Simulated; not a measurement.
# LDA, PBE, PBEsol and r²SCAN on ThP

```
CELL_PARAMETERS angstrom
0.00000 2.91350 2.91350
2.91350 0.00000 2.91350
2.91350 2.91350 0.00000
ATOMIC_POSITIONS crystal
Th 0.00000 0.00000 0.00000
P 0.50000 0.50000 0.50000
```

Atom numbers follow the list: Th1, P2.

The cell is COD entry 2300553, as deposited and not checked against the literature; nothing was relaxed.

No spin–orbit coupling, which matters for the heavy atoms here.

One fixed cell is solved with several functionals by all-electron LAPW, scalar-relativistically. A positive pressure means that the functional wants a larger cell.

The runs use a Γ-centred 12×12×12 k mesh, Fermi–Dirac smearing of 0.03 eV, basis error target 0.25 meV/atom, no spin polarisation.

(1) Order the settings by the pressure that they give at this fixed cell, lowest first.
A. PBE
B. LDA
C. r²SCAN
D. PBEsol

## Answers

(1) B (-3.15 GPa), D (-1.54 GPa), A (1.80 GPa), C (2.60 GPa).

Run times: 4 timed runs behind this (inputs of 2 atoms) needed 13 to 47 s of wall time each, on one thread of Intel Xeon Platinum 8488C (Sapphire Rapids), where recorded. Some hosts were shared, and the program was a development build.
